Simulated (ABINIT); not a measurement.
ZrS:

```
Zr S
1.0
     0.00000    2.62500    2.62500
     2.62500    0.00000    2.62500
     2.62500    2.62500    0.00000
Zr S
1 1
Cartesian
  0.0000 0.0000 0.0000
  2.6250 2.6250 2.6250
```

Program: ABINIT 10.8.3 (patched build). Alike in all runs: task band structure; potentials or basis JTH PAW PBE v2.0; cell as given; k mesh 9 × 9 × 9; cutoff (eV) 544; smearing fermi-dirac 0.05 eV.

Task: Order these runs on this cell by their pressure, lowest first.
A. level revPBE; spin off
B. level PW91; spin off
C. level SOGGA; spin SOC, no magnetisation
D. level WC; spin off

Result: C (-8.3 GPa), D (-6.0 GPa), B (-1.7 GPa), A (-0.2 GPa).

Caveats: the PAW data sets were made with another functional, which shifts forces and pressure a little.

Runs at the PBE level aren't shown here.

Timing: 4 timed runs behind this (inputs of 2 atoms) took 35 s to 3.2 min of wall time each, on one thread of Arm Neoverse V2. The hosts were shared, so the times are rough.
